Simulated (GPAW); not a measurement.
Runs of GPAW 26.7.0 on Si. Symmetry: Fd-3m, No. 227, cubic system. Conventional cell: a = 5.444 Å, b = 5.444 Å, c = 5.444 Å, α = 90.00°, β = 90.00°, γ = 90.00°. Si (site symmetry -43m) has 4 Si at 2.36 Å as nearest neighbours. 

```csv
task,level,potentials or basis,cell,smearing,optimizer,fmax,max steps,convergence,target pressure,gap on the mesh (eV),pressure (GPa),relaxed volume (Å³/atom)
single point,PBE,"GPAW PAW data sets (gpaw-data 1.2.1), pw",as given,gaussian 0.03 eV,-,-,-,-,-,0.62,1.6,-
single point,PBE,"GPAW PAW data sets (gpaw-data 1.2.1), pw",as given,gaussian 0.05 eV,-,-,-,-,-,0.62,1.6,-
relaxation of cell and atoms,PBE+D4,"GPAW PAW data sets (gpaw-data 1.2.1), pw",relaxed,fermi-dirac 0.05 eV,BFGS,0.05 eV/Å,100,density=1e-05 forces=0.0001,-,(a),0.0,19.95
relaxation of cell and atoms,PBEsol+D4,"PAW data sets generated in the run's folder for this functional, pw",relaxed to 1 GPa,fermi-dirac 0.05 eV,BFGS,0.01 eV/Å,40,density=1e-05 forces=0.0001,1 GPa,0.47,1.1,-
relaxation of cell and atoms,revPBE+D3(BJ),"the program's PAW data sets (release 1.2.1) made for this functional, pw",relaxed,fermi-dirac 0.05 eV,FIRE,0.02 eV/Å,40,density=1e-05 forces=0.0001,-,0.62,0.1,19.66
```

Alike in all rows: no spin polarisation; k mesh 8 × 8 × 8; cutoff (eV) 600.

**Question.** Fill in the values left out.

**Answer.** (a) 0.61.

Caveats: the real-space grid changes only in steps as the cell moves (some runs).

A k mesh can miss the band edges.

Wall time of the runs with 2 atoms in the input: PBE single point (2 runs), 7.1 to 7.2 s each; PBE+D4 cell relaxation, 19 s; PBEsol+D4 cell relaxation, 21 s; revPBE+D3(BJ) cell relaxation, 55 s. They ran on one thread of Arm Neoverse V2. This isn't a like-for-like benchmark. The hosts were shared with other jobs, which can slow a run.
